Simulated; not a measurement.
**ZrB: how the settings move a relaxation**

Aim: see which settings change the result for ZrB, by how much, and at what cost.

Computed with an electronic-structure code (reference: DFT, r2SCAN, all-electron LAPW, scalar-relativistic, unless a step's input says otherwise).

**1. The structure to begin with**

It takes space group Fm-3m (No. 225, cubic). The conventional cell has a = 4.771 Å, b = 4.771 Å, c = 4.771 Å, α = 90.00°, β = 90.00°, γ = 90.00°. Around Zr (site symmetry m-3m) lie 6 B at 2.39 Å. B (site symmetry m-3m) is surrounded by 6 Zr at 2.39 Å.

Structure file:

```cif
data_structure
_symmetry_space_group_name_H-M 'Fm-3m'
_symmetry_Int_Tables_number 225
_cell_length_a 4.7708
_cell_length_b 4.7708
_cell_length_c 4.7708
_cell_angle_alpha 90.000
_cell_angle_beta 90.000
_cell_angle_gamma 90.000
_cell_volume 108.59
loop_
_atom_site_label
_atom_site_type_symbol
_atom_site_symmetry_multiplicity
_atom_site_Wyckoff_symbol
_atom_site_fract_x
_atom_site_fract_y
_atom_site_fract_z
_atom_site_occupancy
Zr1 Zr 4 a 0.00000 0.00000 0.00000 1
B1 B 4 b 0.50000 0.00000 0.00000 1
```

**2. Baseline**

Contents of input.yaml:

```yaml
crystal:
  lattice:
    - [0.0, 2.3854164456, 2.3854164456]
    - [2.3854164456, 0.0, 2.3854164456]
    - [2.3854164456, 2.3854164456, 0.0]
  atoms:
    - { symbol: Zr, position: [0.0, 0.0, 0.0] }
    - { symbol: B, position: [0.5, 0.5, 0.5] }
kpoints:
  mp_grid: { grid: [12, 12, 12] }
scf:
  occupations: { method: fermi_dirac, width: 0.05 }
hamiltonian:
  xc: r2scan
  pseudopotentials: { kind: all_electron, lapw: { basis_error: 0.001 } }
output:
  forces: true
  stress: true
relax:
  f_tol: 0.005
  max_steps: 80
  cell: {}
```

The run is started by

```console
dft run input.yaml --threads 1 --pin off --max-ram 2048MiB --backend cpu --events-out ev --progress --plain --runs-dir out
```

From the output:

```text
[...]
Basis set: ecut = 245.5948120914967 eV, 259 PW (Γ), exchange–correlation at level 3
[...]
k-points: 72 of 1728
[...]
SCF iter   1: F=—  HF=-98620.545682 eV  |F-HF|=—  |Δ(HF+E_count)|=         —  Δρ=6.49e-2  dr2=1.74e0  dr2_τ=1.60e-1  ethr=4.98e-3  ⟨swp⟩=2.0  Hψ=10212  notcnv=0
preconditioner: auto → Kerker (q_TF=auto, 2.846 Å⁻¹)  [metal: Δε(μ)=0.129 eV  Ē_g=18.778 eV  σ=0.050 eV  W_gap=0.47  n_scr=14 (ndim 8)  ℏωp=25.7 eV  f_vac=0.000  D(μ)=1.11/eV (n_scr^D=14)]
SCF iter   2: F=—  HF=-98620.037238 eV  |F-HF|=—  |Δ(HF+E_count)|=   5.08e-1  Δρ=2.90e-2  dr2=3.52e-1  dr2_τ=9.96e-2  ethr=4.97e-3  ⟨swp⟩=2.3  Hψ=4279  notcnv=0
[...]
relax step   1: F+E_penalty+E_count = -98620.06308586 eV  Δ(F+E_penalty+E_count) = +0.000e0 eV  max|allowed force component| = 2.991e-30 eV/Å  Δτ_max = 0.0000 Å  P = +16.879 GPa  Ω = 27.147 Å³  (9 SCF iters, accepted)
[...]
Basis set: ecut = 223.34113488732726 eV, 259 PW (Γ), exchange–correlation at level 3
[...]
relax step   2: F+E_penalty+E_count = -98620.14049714 eV  Δ(F+E_penalty+E_count) = -7.741e-2 eV  max|allowed force component| = 9.039e-31 eV/Å  Δτ_max = 0.0000 Å  P = -8.074 GPa  Ω = 31.304 Å³  (7 SCF iters, accepted)
[...]
Basis set: ecut = 230.65749446433867 eV, 259 PW (Γ), exchange–correlation at level 3
[...]
relax step   3: F+E_penalty+E_count = -98620.18404512 eV  Δ(F+E_penalty+E_count) = -4.355e-2 eV  max|allowed force component| = 1.052e-30 eV/Å  Δτ_max = 0.0000 Å  P = -1.087 GPa  Ω = 29.826 Å³  (6 SCF iters, accepted)
[...]
Basis set: ecut = 231.78542174280383 eV, 259 PW (Γ), exchange–correlation at level 3
[...]
relax step   4: F+E_penalty+E_count = -98620.18472449 eV  Δ(F+E_penalty+E_count) = -6.794e-4 eV  max|allowed force component| = 1.035e-30 eV/Å  Δτ_max = 0.0000 Å  P = +0.093 GPa  Ω = 29.609 Å³  (5 SCF iters, accepted)
[...]
Basis set: ecut = 231.69700635197668 eV, 259 PW (Γ), exchange–correlation at level 3
[...]
relax step   5: F+E_penalty+E_count = -98620.18472937 eV  Δ(F+E_penalty+E_count) = -4.877e-6 eV  max|allowed force component| = 7.231e-31 eV/Å  Δτ_max = 0.0000 Å  P = -0.001 GPa  Ω = 29.626 Å³  (2 SCF iters, accepted)
[...]
SCF iter   2: F=-98620.184729 eV  HF=-98620.184729 eV  |F-HF|=3.99e-8  |Δ(HF+E_count)|=   3.41e-6  Δρ=5.34e-6  dr2=6.44e-9  dr2_τ=2.44e-9  ethr=3.03e-11  ⟨swp⟩=3.0  Hψ=5116  notcnv=0
[...]
relax step   6: F+E_penalty+E_count = -98620.18472888 eV  Δ(F+E_penalty+E_count) = +4.827e-7 eV  max|allowed force component| = 9.203e-31 eV/Å  Δτ_max = 0.0000 Å  P = -0.001 GPa  Ω = 29.626 Å³  stress off target by 8.66e-4 GPa  SCF on the basis re-selected at 
[...]
SCF converged after 2 iterations
Free energy (F): -98620.184729 eV
[...]
E sigma→0 (E₀):  -98620.180855 eV
[...]
Fermi energy:    13.564131 eV
[...]
  P = ⅓ Tr σ = -0.0009 GPa (-0.009 kbar)
--- Relaxed structure (5 steps of the walk, 5 accepted, 1 SCFs on fresh bases) ---
[...]
```

It took 42 s on 1 thread of Arm Neoverse V2, shared host.

**3. Changed: xc lda**

input.yaml, as its differences from that of step 2:

```diff
@@ -13,3 +13,3 @@
 hamiltonian:
-  xc: r2scan
+  xc: lda
   pseudopotentials: { kind: all_electron, lapw: { basis_error: 0.001 } }
```

The run is started by

```console
dft run input.yaml --threads 1 --pin off --max-ram 2048MiB --backend cpu --events-out ev --progress --plain --runs-dir out
```

The log of the run, cut to the lines that bear on the results:

```text
LAPW: plane waves up to 8.028 Å⁻¹, error target 1.0e-3 eV per atom; small_component_spin mean_spin; B in spheres of 0.980 Å, 5 of its electrons in bands, Dirac shells []; Zr in spheres of 1.334 Å, 30 of its electrons in bands, Dirac shells []
[...]
Pseudopotentials: kind: all_electron
Pseudopotential: Zr, LAPW, valence charge 30, Koelling and Harmon's equation, gaussian nucleus
Pseudopotential: B, LAPW, valence charge 5, Koelling and Harmon's equation, gaussian nucleus
Functional definition: SPW92
[...]
Crystal: 2 atoms, lattice volume = 27.147 Å³
Basis set: ecut = 245.52646775939857 eV, 259 PW (Γ), exchange–correlation at level 2
Bands: 22, of which v1, the nominal top of the filled ones, is band 18 counted from 1 (17 counted from 0)
Symmetry: 48 space group operations
Space group: Fm-3m (ITA 225), of the structure as read, at distance tolerance 3.0e-5 Å
k-points: 72 of 1728
[...]
SCF iter   1: F=—  HF=-98492.497172 eV  |F-HF|=—  |Δ(HF+E_count)|=         —  Δρ=7.15e-2  dr2=2.11e0  ethr=6.04e-3  ⟨swp⟩=2.0  Hψ=10217  notcnv=0
[...]
the basis was enlarged: its passes take 101.1 KiB over the memory plan, 1 of 1 planned eigensolver slots
[...]
relax step   1: F+E_penalty+E_count = -98491.70249693 eV  Δ(F+E_penalty+E_count) = +0.000e0 eV  max|allowed force component| = 2.005e-30 eV/Å  Δτ_max = 0.0000 Å  P = +7.246 GPa  Ω = 27.147 Å³  (9 SCF iters, accepted)
[...]
relax step   4: F+E_penalty+E_count = -98491.72550030 eV  Δ(F+E_penalty+E_count) = -4.763e-5 eV  max|allowed force component| = 7.231e-31 eV/Å  Δτ_max = 0.0000 Å  P = +0.015 GPa  Ω = 28.194 Å³  (3 SCF iters, accepted)
[...]
relax step   5: F+E_penalty+E_count = -98491.72549996 eV  Δ(F+E_penalty+E_count) = +3.465e-7 eV  max|allowed force component| = 9.861e-31 eV/Å  Δτ_max = 0.0000 Å  P = +0.015 GPa  Ω = 28.194 Å³  stress off target by 1.46e-2 GPa  SCF on the basis re-selected at this cell (its energy is not [...]
SCF converged after 2 iterations
Free energy (F): -98491.725500 eV
[...]
E sigma→0 (E₀):  -98491.721505 eV
Entropy (-TS):   -0.007991 eV (-3.995 meV/atom)
Fermi energy:    14.089345 eV
[...]
--- Forces (eV/Å), atoms counted from 1 ---
  atom   1  Zr    -0.00000000     0.00000000     0.00000000
  atom   2  B      0.00000000    -0.00000000    -0.00000000
[...]
--- Stress (GPa, compression-positive) ---
        0.014559      -0.000000       0.000000
       -0.000000       0.014559      -0.000000
        0.000000      -0.000000       0.014559
  P = ⅓ Tr σ = 0.0146 GPa (0.146 kbar)
--- Relaxed structure (4 steps of the walk, 4 accepted, 1 SCFs on fresh bases) ---
  F+E_penalty+E_count = -98491.72549996 eV   max|allowed force component| = 9.861e-31 eV/Å   (the final SCF, on the basis selected at the relaxed cell)
  cell:  # Å, volume = 28.1938 Å³
    - [-2.3401889326863244e-34, 2.4156911556274254, 2.4156911556274254]
    - [2.4156911556274254, -1.8470723619246515e-34, 2.4156911556274254]
    - [2.4156911556274254, 2.4156911556274254, -2.1491124814527392e-34]
  atoms:
    - { symbol: Zr, position: [-1.345628033446315e-35, 8.410175209037593e-36, 2.186645554350619e-35] }
    - { symbol: B, position: [0.5, 0.5, 0.5] }
```

Wall time 27 s (1 thread of Arm Neoverse V2, shared host).

Total energies don't compare across a change of functional; the final volume goes from 29.63 to 28.19 Å³. Cost: 25 SCF cycles against 31, 27 s against 42 s.

**4. Changing settings: mp_grid.grid [4, 4, 4], occupations.method cold, occupations.width 0.005, n_extra_bands 4**

input.yaml, as its differences from that of step 2:

```diff
@@ -9,5 +9,6 @@
 kpoints:
-  mp_grid: { grid: [12, 12, 12] }
+  mp_grid: { grid: [4, 4, 4] }
 scf:
-  occupations: { method: fermi_dirac, width: 0.05 }
+  occupations: { method: cold, width: 0.005 }
+  n_extra_bands: 4
 hamiltonian:
```

The run is started by

```console
dft run input.yaml --threads 1 --pin off --max-ram 2048MiB --backend cpu --events-out ev --progress --plain --runs-dir out
```

The log of the run, cut to the lines that bear on the results:

```text
[...]
LAPW: plane waves up to 8.029 Å⁻¹, error target 1.0e-3 eV per atom; small_component_spin mean_spin; B in spheres of 0.974 Å, 5 of its electrons in bands, Dirac shells []; Zr in spheres of 1.340 Å, 30 of its electrons in bands, Dirac shells []
scf.n_extra_bands = 4 over 18 filled bands (N_el = 35.0): the run solves 22 bands
[...]
[... 3 set-up lines as earlier in the session ...]
Functional definition: r2SCAN
[...]
Crystal: 2 atoms, lattice volume = 27.147 Å³
Basis set: ecut = 245.5948120914967 eV, 259 PW (Γ), exchange–correlation at level 3
Bands: 22, of which v1, the nominal top of the filled ones, is band 18 counted from 1 (17 counted from 0)
[... 1 set-up line as earlier in the session ...]
[...]
Fermi energy:    13.434420 eV
[...]
--- Forces (eV/Å), atoms counted from 1 ---
  atom   1  Zr    -0.00000000     0.00000000     0.00000000
  atom   2  B      0.00000000    -0.00000000    -0.00000000
[...]
--- Stress (GPa, compression-positive) ---
        0.007863      -0.000000       0.000000
       -0.000000       0.007863      -0.000000
        0.000000      -0.000000       0.007863
  P = ⅓ Tr σ = 0.0079 GPa (0.079 kbar)
--- Relaxed structure (5 steps of the walk, 5 accepted, 1 SCFs on fresh bases) ---
  F+E_penalty+E_count = -98620.08233127 eV   max|allowed force component| = 6.903e-31 eV/Å   (the final SCF, on the basis selected at the relaxed cell)
  cell:  # Å, volume = 29.7971 Å³
    - [-1.0254436216202375e-33, 2.4606388769828493, 2.4606388769828493]
    - [2.4606388769828493, -9.744899012912814e-34, 2.4606388769828493]
    - [2.4606388769828493, 2.4606388769828493, -1.9362413725003242e-33]
  atoms:
    - { symbol: Zr, position: [-5.382512133788553e-35, 3.027663075255891e-35, 4.373291108703128e-35] }
    - { symbol: B, position: [0.5, 0.5, 0.5] }
```

Wall time 14 s (1 thread of Arm Neoverse V2, shared host).

Changing the k-point mesh and smearing moves the energy by +49.4 meV/atom (σ→0 values), and the final volume goes from 29.63 to 29.80 Å³. More than one kind of setting changed, and this run alone doesn't tell their shares apart. Cost: 30 SCF cycles against 31, 14 s against 42 s. These settings are too coarse to quote as the system's properties.

**5. Side by side**

```
                                                                                         run     ending         energy change  pressure (GPa)  gap (eV)  force (eV/Å)  cycles  time
                                                                                   reference  converged                     0             0.0      0.00          0.00      31  42 s
                                                                                   1: xc lda  converged        not comparable             0.0      0.00          0.00      25  27 s
2: mp_grid.grid [4, 4, 4], occupations.method cold, occupations.width 0.005, n_extra_bands 4  converged  +49.4 meV/atom (σ→0)             0.0      0.00          0.00      30  14 s
```

What this shows: «mp_grid.grid [4, 4, 4], occupations.method cold, occupations.width 0.005, n_extra_bands 4» moves the energy by +49.4 meV/atom.
